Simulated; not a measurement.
# CoPd (R-3m): a series of runs

Runs on CoPd. Level: PBEsol. Tasks: band structure.

Program: an electronic-structure code. These are calculated values, not measurements. Logs are shortened: lines on timing, memory, paths and dates and some standing lists are left out, and cuts for length are marked.

### Step 1. The structure

It takes space group R-3m (No. 166, trigonal). Conventional cell: a = 2.692 Å, b = 2.692 Å, c = 12.882 Å, α = 90.00°, β = 90.00°, γ = 120.00°. Pd (site symmetry -3m) has 6 Co at 2.65 Å and 6 Pd at 2.69 Å as nearest neighbours. Around Co (site symmetry -3m) lie 6 Pd at 2.65 Å and 6 Co at 2.69 Å.

The cell comes from a database or a generator and needn't be the stable form of this composition.

### Step 2. Band structure, PBEsol, collinear spin, ferromagnetic start

input.yaml

```yaml
crystal:
  lattice:
    - [1.3459330638, 0.7770748167, 4.2939193827]
    - [-1.3459330638, 0.7770748167, 4.2939193827]
    - [0.0, -1.5541496334, 4.2939193827]
  atoms:
    - { symbol: Pd, position: [0.5, 0.5, 0.5] }
    - { symbol: Co, position: [0.0, 0.0, 0.0], spin: 2.0 }
hamiltonian:
  xc: pbesol
  pseudopotentials: { kind: paw }
magnetization:
  spin_polarized: true
kpoints:
  mp_grid: { grid: [11, 11, 11] }
  band_path:
    path:
      - [[0.0, 0.0, 0.0], [0.5, 0.0, 0.0], [0.5, 0.1885003314, -0.1885003314]]
      - [[0.8114996686, 0.5, 0.1885003314], [0.5, 0.5, 0.5], [0.0, 0.0, 0.0], [0.3442501657, 0.0, -0.3442501657]]
      - [[0.6557498343, 0.3442501657, 0.0], [0.5, 0.5, 0.0], [0.6557498343, 0.6557498343, 0.1885003314], [0.5, 0.5, 0.5]]
      - [[0.5, 0.0, 0.0], [0.8114996686, 0.3442501657, 0.3442501657]]
    npoints: 14
scf:
  occupations: { method: fermi_dirac, width: 0.05 }
  n_extra_bands: 6
output:
  forces: true
  stress: true
  eigenvalues: true
  fatbands: true
```

Potentials or basis: built-in PAW.

The run is started by

```sh
dft run input.yaml --threads 2 --pin off --max-ram 5632MiB --backend cpu --events-out ev --progress --plain --runs-dir out
```

What it wrote:

```text
Warning: RAYON_NUM_THREADS=2 ignored (pool sized by the plan → 2); use --threads N
basis.fft_grid_basis auto: the FFT boxes are laid along the combinations [[1, 0, -1], [0, 1, -1], [0, 0, 1]] of the cell's own vectors, 2.692, 2.692 and 4.567 Å long. The dense box has 18×18×32 points. Along the cell's own vectors, as sized, it would have 32×32×32, 3.16 times as many. Of the 12 symmetry operations that the crystal satisfies within crystal.symmetry.tolerance (time reversal apart; of a slab, those that keep its plane) the dense box along the cell's own vectors carries 12, and the one as laid loses 8 of those. basis.fft_grid_basis: typed keeps the cell's own vectors: state it where this run's energies or levels are differenced outside the engine with another run's, or held beside a run that keeps those vectors.
scf.n_extra_bands = 6 over 18 filled bands (N_el = 35.0): the run solves 24 bands
Engine: dft, x86_64-unknown-linux-gnu
Pseudopotentials: kind: paw
Pseudopotential: Pd, paw, valence charge 18, recommended cutoff 420 eV (normal), Pd.paw
Pseudopotential: Co, paw, valence charge 17, recommended cutoff 420 eV (normal), Co.paw
Functional definition: PBEsol
  exchange = pbesol_x
  correlation = pbesol_c
Crystal: 2 atoms, lattice volume = 26.946 Å³
Basis set: ecut = 420 eV, 537 PW (Γ), FFT grids on a1−a3, a2−a3, a3, exchange–correlation on 36×36×64 points (8 copies of the dense FFT grid, shifted against one another)
Bands: 24, of which v1, the nominal top of the filled ones, is band 18 counted from 1 (17 counted from 0)
Symmetry: 12 space group operations
Space group: R-3m (ITA 166), of the structure as read, at distance tolerance 3.0e-5 Å
Magnetic group: BNS 166.97 (UNI 1327), of the structure as read, at distance tolerance 3.0e-5 Å
k-points: 146 of 1331
Non-local potential: Pd, projectors of the file, l = 0: 2, l = 1: 2, l = 2: 2, l = 3: 1
Non-local potential: Co, projectors of the file, l = 0: 3, l = 1: 2, l = 2: 3, l = 3: 1
PAW form: soft (Blöchl's): semilocal exchange-correlation on the pseudo side does not see the compensation charge
PAW frozen core: Pd, regenerated for the run's functional, and the local potential with it (the file was generated under x = pbe(κ = 0.804, μ = 0.2195149727645171), c = pbe(β = 0.06672455060314922))
PAW frozen core: Co, regenerated for the run's functional, and the local potential with it (the file was generated under x = pbe(κ = 0.804, μ = 0.2195149727645171), c = pbe(β = 0.06672455060314922))
PAW one-centre angular grid: Pd, 590 points (default); XC on 64 Gauss nodes
PAW one-centre angular grid: Co, 590 points (default); XC on 64 Gauss nodes
Initial density: superposition of atomic densities (chi_scale 0.1, normalization cell)
Starting moments: Σ|m| = 2 μB on 1 of 2 sites
Initial wavefunctions: pseudopotential atomic-orbital guess
Functional: x = pbesol(κ = 0.804, μ = 0.12345679012345678), c = pbesol(β = 0.046)
SCF iter   1: F=—  HF=-12001.177704 eV  |F-HF|=—  |Δ(HF+E_count)|=         —  Δρ=1.75e-1 (↑1.17e-1 ↓1.75e-1)  dr2=3.41e1  dr2_m=9.16e-1  M=1.312 μB ∫|m|=1.365 μB  β_m=0.30  ethr=3.10e-3  ⟨swp⟩=5.6  Hψ=28173  notcnv=0
Mixer restart at iter 1: flushing history
preconditioner: auto → none  [metal: Δε(μ)=0.003 eV  Ē_g=9.914 eV  σ=0.050 eV  W_gap=0.02  n_scr=8 (ndim 8)  ℏωp=31.2 eV  f_vac=0.000  D(μ)=3.12/eV (n_scr^D=36)  sad-step TF]
SCF iter   2: F=—  HF=-11999.913626 eV  |F-HF|=—  |Δ(HF+E_count)|=    1.26e0  Δρ=6.64e-2 (↑3.59e-2 ↓6.64e-2)  dr2=4.96e0  dr2_m=9.94e-2  M=1.979 μB ∫|m|=2.066 μB  β_m=0.35  ethr=3.10e-3  ⟨swp⟩=2.9  Hψ=15386  notcnv=0  defer=216
SCF iter   3: F=—  HF=-11999.468110 eV  |F-HF|=—  |Δ(HF+E_count)|=   4.46e-1  Δρ=5.12e-2 (↑4.11e-2 ↓5.12e-2)  dr2=5.62e-1  dr2_m=3.47e-1  M=2.184 μB ∫|m|=2.320 μB  β_m=0.39  ethr=3.10e-3  ⟨swp⟩=2.8  Hψ=13595  notcnv=0  defer=240
SCF iter   4: F=—  HF=-11999.475055 eV  |F-HF|=—  |Δ(HF+E_count)|=   6.94e-3  Δρ=5.40e-2 (↑1.70e-2 ↓5.40e-2)  dr2=6.52e-1  dr2_m=2.09e-1  M=2.205 μB ∫|m|=2.364 μB  β_m=0.36  ethr=1.61e-3  ⟨swp⟩=2.5  Hψ=12321  notcnv=0  defer=263
SCF iter   5: F=—  HF=-11999.372718 eV  |F-HF|=—  |Δ(HF+E_count)|=   1.02e-1  Δρ=1.80e-2 (↑1.42e-2 ↓1.80e-2)  dr2=1.47e-2  dr2_m=6.19e-2  M=2.194 μB ∫|m|=2.360 μB  β_m=0.59  ethr=1.61e-3  ⟨swp⟩=2.1  Hψ=9698  notcnv=0  defer=263
SCF iter   6: F=—  HF=-11999.378154 eV  |F-HF|=—  |Δ(HF+E_count)|=   5.44e-3  Δρ=8.47e-3 (↑2.67e-3 ↓8.47e-3)  dr2=1.59e-2  dr2_m=6.94e-3  M=2.188 μB ∫|m|=2.385 μB  β_m=0.56  ethr=4.21e-5  ⟨swp⟩=2.2  Hψ=14435  notcnv=0  defer=258
SCF iter   7: F=—  HF=-11999.382570 eV  |F-HF|=—  |Δ(HF+E_count)|=   4.42e-3  Δρ=6.18e-3 (↑2.23e-3 ↓6.18e-3)  dr2=1.61e-2  dr2_m=1.99e-3  M=2.186 μB ∫|m|=2.381 μB  β_m=0.78  ethr=4.21e-5  ⟨swp⟩=1.2  Hψ=7060  notcnv=0  defer=257
SCF iter   8: F=—  HF=-11999.386792 eV  |F-HF|=—  |Δ(HF+E_count)|=         —  Δρ=1.02e-3 (↑1.02e-3 ↓7.08e-4)  dr2=6.11e-5  dr2_m=1.73e-4  M=2.185 μB ∫|m|=2.389 μB  β_m=0.78  ethr=4.21e-5  ⟨swp⟩=2.0  Hψ=9715  notcnv=0  defer=258
Mixer restart at iter 8: flushing history
SCF iter   9: F=—  HF=-11999.386820 eV  |F-HF|=—  |Δ(HF+E_count)|=   2.78e-5  Δρ=8.03e-4 (↑2.87e-4 ↓8.03e-4)  dr2=1.91e-4  dr2_m=2.30e-5  M=2.186 μB ∫|m|=2.391 μB  β_m=0.79  ethr=1.75e-7  ⟨swp⟩=2.0  Hψ=12912  notcnv=0  defer=258
SCF iter  10: F=—  HF=-11999.386894 eV  |F-HF|=—  |Δ(HF+E_count)|=   7.35e-5  Δρ=1.48e-3 (↑8.79e-4 ↓1.48e-3)  dr2=1.18e-3  dr2_m=3.18e-5  M=2.184 μB ∫|m|=2.390 μB  β_m=0.52  ethr=1.75e-7  ⟨swp⟩=2.1  Hψ=12468  notcnv=0  defer=257  recentre
SCF iter  11: F=—  HF=-11999.386787 eV  |F-HF|=—  |Δ(HF+E_count)|=   1.07e-4  Δρ=1.60e-4 (↑1.27e-4 ↓1.60e-4)  dr2=1.86e-5  dr2_m=2.06e-6  M=2.185 μB ∫|m|=2.391 μB  β_m=0.43  ethr=1.75e-7  ⟨swp⟩=2.0  Hψ=12612  notcnv=0  defer=258
SCF iter  12: F=—  HF=-11999.386785 eV  |F-HF|=—  |Δ(HF+E_count)|=   1.76e-6  Δρ=5.57e-5 (↑2.03e-5 ↓5.57e-5)  dr2=1.22e-6  dr2_m=2.22e-7  M=2.185 μB ∫|m|=2.391 μB  β_m=0.46  ethr=5.30e-8  ⟨swp⟩=2.0  Hψ=9151  notcnv=0  defer=258
SCF iter  13: F=—  HF=-11999.386786 eV  |F-HF|=—  |Δ(HF+E_count)|=   1.41e-7  Δρ=2.67e-5 (↑1.41e-5 ↓2.67e-5)  dr2=2.92e-7  dr2_m=4.58e-8  M=2.185 μB ∫|m|=2.391 μB  β_m=0.59  ethr=3.49e-9  ⟨swp⟩=1.0  Hψ=7024  notcnv=0  defer=258
SCF iter  14: F=—  HF=-11999.386786 eV  |F-HF|=—  |Δ(HF+E_count)|=   5.01e-8  Δρ=3.70e-6 (↑2.16e-6 ↓3.70e-6)  dr2=1.34e-9  dr2_m=1.76e-9  M=2.185 μB ∫|m|=2.391 μB  β_m=0.78  ethr=8.35e-10  ⟨swp⟩=2.0  Hψ=8035  notcnv=0  defer=258
SCF iter  15: F=-11999.386786 eV  HF=-11999.386786 eV  |F-HF|=1.44e-10  |Δ(HF+E_count)|=   1.70e-9  Δρ=8.40e-7 (↑2.47e-7 ↓8.40e-7)  dr2=1.65e-10  dr2_m=2.63e-11  M=2.185 μB ∫|m|=2.391 μB  ethr=3.83e-12  ⟨swp⟩=5.2  Hψ=25757  notcnv=0
SCF 1 converged in 15 iterations: F = -11999.386786 eV  dr2 = 1.65e-10
NSCF: frozen V_eff on 130 k-points
SCF converged after 15 iterations
Magnetization: 2.1853 μB (18.5927 up, 16.4073 down)
Absolute magnetization: 2.3916 μB (∫|ρ↑−ρ↓|, with the PAW one-centre terms)
Spin contamination: 0.0621 ħ² per cell (⟨S²⟩ above its minimum at these occupations)
Per-site moments (μB) at R_I (Å): [(0.2998033119628333, 1.0933053176178817), (1.978321563597875, 1.0933053176178817)]
Free energy (F): -11999.386786 eV
Harris-Foulkes:  -11999.386786 eV  (|F-HF|=1.44e-10)
Internal energy: -11999.370225 eV  (E = F + TS)
E sigma→0 (E₀):  -11999.378505 eV
Entropy (-TS):   -0.016561 eV (-8.280 meV/atom)
Fermi energy:    18.335890 eV
--- Per-component energies (eV) ---
  E_band       = -419.924891
  E_kinetic    = 962.546430
  E_local      = -4758.310713  (includes V_loc(G=0)·N_el)
  E_nonlocal   = 677.064730
  E_hartree    = 1964.716741
  E_xc         = -323.890537
  E_vxc        = -413.620391  (∫ρ·V_xc dr)
  E_paw        = -5167.848693  (= ΣΔE_a)
  E_vpaw       = -817.039603  (= ΣTr[D̂ρ^β])
  E_aug_tail   = 0.000257  (compensation charges beyond the density's cutoff)
  E_ewald      = -5354.139383
  E_core_change = 0.490943  (= ΣΔE_core)
  E_smearing   = -0.016561  (= −TS)
  E_closure    = 0.000000  (closes the sum)
  Σ components = -11999.386786   (vs F -11999.386786, Δ=0.00e0)
--- Forces (eV/Å), atoms counted from 1 ---
  atom   1  Pd    -0.00000000     0.00000000     0.00000000
  atom   2  Co     0.00000000     0.00000000    -0.00000000
  max |Σ_I F_I| component: 1.68e-28 eV/Å
--- Stress (GPa, compression-positive) ---
      -10.534632       0.000000       0.000000
        0.000000     -10.534632      -0.000000
        0.000000      -0.000000      -9.150477
  P = ⅓ Tr σ = -10.0732 GPa (-100.732 kbar)
--- Band table (eV; the first three rows and the last of 292) ---
  k-point 0 ↑: bands = ["-77.5913", "-66.3258", "-41.0729", "-40.8851", "-40.8851", "-32.1349", "-31.8184", "-31.8184", "10.2262", "12.7396", "14.9364", "14.9364", "15.4725", "15.4725", "15.5189", "16.5557", "16.5557", "17.5288", "17.5288", "18.5908", "24.6012", "35.2904", "37.3267", "38.4981"]
  k-point 1 ↑: bands = ["-77.5903", "-66.3219", "-41.0717", "-40.8933", "-40.8872", "-32.1310", "-31.8505", "-31.8262", "10.4960", "12.9298", "14.8155", "15.0917", "15.3443", "15.5443", "15.5811", "16.4641", "16.5901", "16.6983", "17.4679", "19.6724", "24.6946", "35.1821", "36.6013", "37.4539"]
  k-point 2 ↑: bands = ["-77.5877", "-66.3115", "-41.0686", "-40.9150", "-40.8926", "-32.1204", "-31.9360", "-31.8470", "11.2534", "13.3952", "14.5706", "14.9446", "15.4503", "15.7015", "15.7874", "15.8637", "16.3489", "16.7215", "17.3066", "21.1899", "25.0915", "32.4639", "35.8063", "36.6367"]
  k-point 145 ↓: bands = ["-75.2578", "-66.0618", "-38.7479", "-38.6315", "-38.6247", "-31.8265", "-31.6081", "-31.5837", "12.3274", "12.6354", "14.9163", "15.2137", "15.5758", "16.4714", "16.9423", "17.6461", "17.6976", "17.8390", "18.6230", "18.7440", "31.9675", "33.7990", "35.7310", "37.1156"]
```

Wall time 14 s (2 threads of Intel Xeon Platinum 8259CL at 2.50GHz (Skylake/Cascade Lake), shared host); peak memory 0.5 GiB.

Results:

```
Free energy            : -11999.3868 eV
Pressure               : -10.1 GPa
Band gap on the k mesh : none (metal or under the smearing width)
Net moment             : 2.19 μB per cell
Absolute moment        : 2.39 μB per cell
Site moments           : Pd +0.30; Co +1.98 μB
```

Levels at the corners of the path, in eV from the Fermi level:
Spin up:
```tsv
point	band 14	band 15	band 16	band 17	band 18	band 19	band 20	band 21	band 22	band 23
Γ	-2.86	-2.82	-1.78	-1.78	-0.81	-0.81	0.25	6.27	16.95	18.99
L	-2.57	-2.16	-2.14	-1.17	-0.23	1.91	2.99	7.46	9.21	12.74
B1	-2.73	-1.91	-1.87	-1.13	-0.90	4.28	5.19	6.34	6.50	11.47
B	-2.73	-1.91	-1.87	-1.13	-0.90	4.28	5.19	6.34	6.50	11.47
Z	-2.83	-2.47	-2.47	-1.89	-1.89	-1.52	-1.52	13.06	15.22	17.59
Γ	-2.86	-2.82	-1.78	-1.78	-0.81	-0.81	0.25	6.27	16.95	18.99
X	-2.72	-1.97	-1.76	-1.20	-0.94	4.33	5.11	6.29	7.41	9.89
Q	-2.72	-1.97	-1.76	-1.20	-0.94	4.33	5.11	6.29	7.41	9.89
F	-1.18	-0.99	-0.80	-0.56	-0.20	-0.05	2.53	5.77	9.41	12.55
P1	-1.80	-1.19	-1.06	-1.02	-0.25	1.22	1.86	5.82	10.59	12.84
Z	-2.83	-2.47	-2.47	-1.89	-1.89	-1.52	-1.52	13.06	15.22	17.59
L	-2.57	-2.16	-2.14	-1.17	-0.23	1.91	2.99	7.46	9.21	12.74
P	-1.80	-1.19	-1.06	-1.02	-0.25	1.22	1.86	5.82	10.59	12.84
```
Spin down:
```tsv
point	band 14	band 15	band 16	band 17	band 18	band 19
Γ	-1.84	-1.41	-0.22	-0.22	0.28	0.74
L	-1.87	-1.00	-0.08	0.00	0.91	2.96
B1	-1.11	-0.51	-0.34	0.35	0.60	4.86
B	-1.11	-0.51	-0.34	0.35	0.60	4.86
Z	-1.30	-1.30	-1.23	-0.61	-0.61	0.26
Γ	-1.84	-1.41	-0.22	-0.22	0.28	0.74
X	-1.14	-0.52	-0.25	0.26	0.57	4.87
Q	-1.14	-0.52	-0.25	0.26	0.57	4.87
F	-0.06	-0.03	0.56	0.74	0.85	0.99
P1	-0.90	-0.06	0.31	0.57	0.91	1.72
Z	-1.30	-1.30	-1.23	-0.61	-0.61	0.26
L	-1.87	-1.00	-0.08	0.00	0.91	2.96
P	-0.90	-0.06	0.31	0.57	0.91	1.72
```

Caveat: the PAW data sets come from PBE, with cores solved anew for the run's functional, which leaves a small shift of forces and pressure.

(Part 1 of 2 ends here.)
